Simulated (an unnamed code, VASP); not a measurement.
This is a calculation of HfN for VASP 6.6.1.

Contents of INCAR:

```
SYSTEM = HfN
PREC = Accurate
ENCUT = 520
EDIFF = 1E-7
ISMEAR = -1
SIGMA = 0.05
LREAL = .False.
LASPH = .True.
NELM = 80
ALGO = Normal
ISIF = 2
LWAVE = .False.
LCHARG = .False.
GGA = PE
NBANDS = 23
```

File KPOINTS:

```
Automatic mesh
0
Gamma
  10 10 5
  0 0 0
```

Contents of POSCAR:

```
HfN
1.0
    3.1546629845      0.0000000000      0.0000000000
   -1.5773314923      2.7320182850      0.0000000000
    0.0000000000      0.0000000000      5.4526413994
Hf N
2 2
Direct
    0.3333333333      0.6666666667      0.2500000000
    0.6666666667      0.3333333333      0.7500000000
    0.0000000000      0.0000000000      0.5000000000
    0.0000000000      0.0000000000      0.0000000000
```

Potentials or basis: VASP PAW PBE potentials, release 64 (Hf_pv, N).

Command:

```sh
$ cat potpaw_PBE.64/Hf_pv/POTCAR potpaw_PBE.64/N/POTCAR > POTCAR
$ mpirun -np 1 vasp_std > vasp.out
```

Problem. Set up the same calculation for the unnamed code. Potentials there: unnamed-code PAW.

Solution. As run (the cutoff follows the program's own potentials):

Contents of input.yaml:

```yaml
crystal:
  lattice:
    - [3.1546629845, 0.0, 0.0]
    - [-1.5773314923, 2.732018285, 0.0]
    - [0.0, 0.0, 5.4526413994]
  atoms:
    - { symbol: Hf, position: [0.3333333333, 0.6666666667, 0.25] }
    - { symbol: Hf, position: [0.6666666667, 0.3333333333, 0.75] }
    - { symbol: "N", position: [0.0, 0.0, 0.5] }
    - { symbol: "N", position: [0.0, 0.0, 0.0] }
hamiltonian:
  xc: pbe
  pseudopotentials: { kind: paw }
kpoints:
  mp_grid: { grid: [10, 10, 5] }
scf:
  occupations: { method: fermi_dirac, width: 0.05 }
output:
  forces: true
  stress: true
  eigenvalues: true
```

Potentials or basis: unnamed-code PAW.

Run with:

```console
$ dft run input.yaml --threads 2 --pin off --max-ram 5120MiB --backend cpu --events-out ev --progress --plain --runs-dir out
```

Both were run:

|  | VASP | unnamed code | unnamed code less VASP |
| --- | --- | --- | --- |
| gap on the k mesh at the Fermi level (eV) | none | none | - |
| pressure (GPa) | -1.6 | 0.7 | +2.22 |
| largest component of the traceless stress (GPa) | 0.18 | 0.25 | +0.067 |

A gap of «none» marks a metal or a gap that the smearing closes. The two sets of potentials don't hold the same shells in valence.

Caveats: the pressure holds a Pulay correction of +0.5 GPa for the finite cutoff (unnamed code). The runs have no spin-orbit coupling, so splittings on Hf are missing.

Time and hardware:

- unnamed code: 3.4 s of wall time on 2 threads of an Intel Xeon at 2.7 GHz, started by `dft run input.yaml --threads 2 --pin off --max-ram 5120MiB --backend cpu --events-out ev --progress --plain --runs-dir out`.

Each run was timed once on a shared host, so it is rough. A time includes anything else that the run computed. The unnamed code was a development build.
